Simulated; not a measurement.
# Gradients around a point defect in ZnS with oxygen replacing S

Defect: oxygen replacing S, neutral cell, 48 atoms; a supercell of ZnS (space group P6_3mc) built from a COD entry, with the ions relaxed around the defect (PBE).

Space group P3m1 (No. 156); a = 7.6240, c = 18.6900 Å, γ = 120.00°.

| site | Wyckoff | site symmetry | x | y | z |
| --- | --- | --- | --- | --- | --- |
| Zn1 | 3d | .m. | 0.6674 | 0.8337 | 0.0001 |
| Zn2 | 1c | 3m. | 0.6667 | 0.3333 | 0.0033 |
| Zn5 | 3d | .m. | 0.6975 | 0.8488 | 0.4950 |
| Zn6 | 1c | 3m. | 0.6667 | 0.3333 | 0.4969 |
| Zn9 | 3d | .m. | 0.8351 | 0.1649 | 0.1702 |
| Zn12 | 1b | 3m. | 0.3333 | 0.6667 | 0.1672 |
| Zn13 | 1a | 3m. | 0.0000 | 0.0000 | 0.6682 |
| Zn14 | 3d | .m. | 0.0009 | 0.5005 | 0.6629 |
| Zn17 | 1a | 3m. | 0.0000 | 0.0000 | 0.3493 |
| Zn18 | 3d | .m. | 0.9993 | 0.4997 | 0.3339 |
| Zn21 | 3d | .m. | 0.8320 | 0.1680 | 0.8325 |
| Zn24 | 1b | 3m. | 0.3333 | 0.6667 | 0.8323 |
| S25 | 3d | .m. | 0.6674 | 0.8337 | 0.1258 |
| S26 | 1c | 3m. | 0.6667 | 0.3333 | 0.1295 |
| S29 | 3d | .m. | 0.6721 | 0.8360 | 0.6211 |
| S30 | 1c | 3m. | 0.6667 | 0.3333 | 0.6227 |
| S33 | 3d | .m. | 0.8370 | 0.1630 | 0.2961 |
| S36 | 1b | 3m. | 0.3333 | 0.6667 | 0.2918 |
| S37 | 1a | 3m. | 0.0000 | 0.0000 | 0.7925 |
| S38 | 3d | .m. | 0.0008 | 0.5004 | 0.7889 |
| O | 1a | 3m. | 0.0000 | 0.0000 | 0.4593 |
| S42 | 3d | .m. | 0.0026 | 0.5013 | 0.4583 |
| S45 | 3d | .m. | 0.8324 | 0.1676 | 0.9582 |
| S48 | 1b | 3m. | 0.3333 | 0.6667 | 0.9577 |

One atom of each set is listed.

All values are calculated (DFT, PBE, plane waves and PAW, scalar-relativistic, 420 eV cutoff, Γ-centred 3×3×1 k-points, Fermi–Dirac smearing 0.01 eV), not measured.

C_Q = eQV_zz/h, which is 24.18 MHz for Q = 1 b and V_zz = 10²¹ V/m²; η = (V_xx − V_yy)/V_zz.

Moments used: Q(17O) = -25.58 mb; Q(67Zn) = 122.0 mb; Q(33S) = -69.40 mb.

The last gradient column comes from a run on the pure host: its own cell of 12 atoms at the same lattice, PBE, 8×8×2 k-points, ions relaxed with PBE. Small differences can come from the two k-meshes.

(1) List the sites by distance from the defect with their parameters.

Results:

(1) The run is not spin-polarised.

| site | atoms alike | distance (Å) | V_zz (10²¹ V/m²) | η | C_Q (MHz) | V_zz (η) in the pure host |
| --- | --- | --- | --- | --- | --- | --- |
| O | 1 | 0.00 | -0.72 | 0.00 | 0.444 | S 0.075 (0.00) |
| Zn17 | 1 | 2.06 | -1.63 | 0.00 | -4.81 | 0.051 (0.00) |
| Zn5 | 3 | 2.11 | 1.12 | 0.36 | 3.31 | -0.072 (0.00) |
| S29 | 3 | 3.72 | 1.56 | 0.36 | -2.61 | 0.16 (0.00) |
| S33 | 3 | 3.73 | 1.66 | 0.69 | -2.79 | 0.006 (0.00) |
| S42 | 3 | 3.81 | 3.24 | 0.54 | -5.44 | 0.075 (0.00) |
| Zn13 | 1 | 3.90 | -0.64 | 0.00 | -1.89 | 0.073 (0.00) |
| Zn6 | 1 | 4.46 | 0.50 | 0.00 | 1.48 | -0.072 (0.00) |
| Zn18 | 3 | 4.48 | 0.44 | 0.46 | 1.29 | 0.051 (0.00) |
| Zn2 | 1 | 9.59 | -0.16 | 0.00 | -0.473 | -0.072 (0.00) |
| S48 | 1 | 10.30 | 0.40 | 0.00 | -0.677 | 0.075 (0.00) |

The nearest sites are listed, then the nearest (where missing) and the farthest of each element: 11 of 24 sites, with |V_zz| up to 0.67 on the others.

Against the pure host, among the host's own atoms, the gradient tensor moves most on S42 at 3.81 Å, by 3.28 along its most changed direction (V_zz from 0.075 to 3.24, now along another axis); on S48, the farthest listed (10.30 Å), it moves by 0.33. On Zn5, S42 and Zn18 the largest value lies along another axis than in the host, so the two V_zz can't be compared directly. On Zn17, Zn13 and Zn6 the defect's part outweighs the host's, and V_zz turns sign along the same axis.

The impurity has 4 Zn at 2.06–2.11 Å.

The defect repeats with the cell of 48 atoms, so it feels its images. S42, Zn6, Zn18, Zn2 and S48 lie about as near to a second image as to the first, so V_zz and η there (zeros too) aren't those beside a lone defect. The relaxation keeps the site symmetry 3m of the start, so the impurity can move only along its axis; a start off the site could end lower.

Of two timed runs behind this (inputs of 12 to 48 atoms), the shorter needed 1.7 min of wall time and the longer 2.6 min, on 1 to 4 threads of Arm Neoverse N1 or Arm Neoverse V1. Launch command of the longer: `dft run input.yaml --threads 4 --pin off --max-ram 8192MiB --backend cpu --events-out ev --progress --plain --runs-dir out`. The machines were shared with other jobs. The program was a development build.
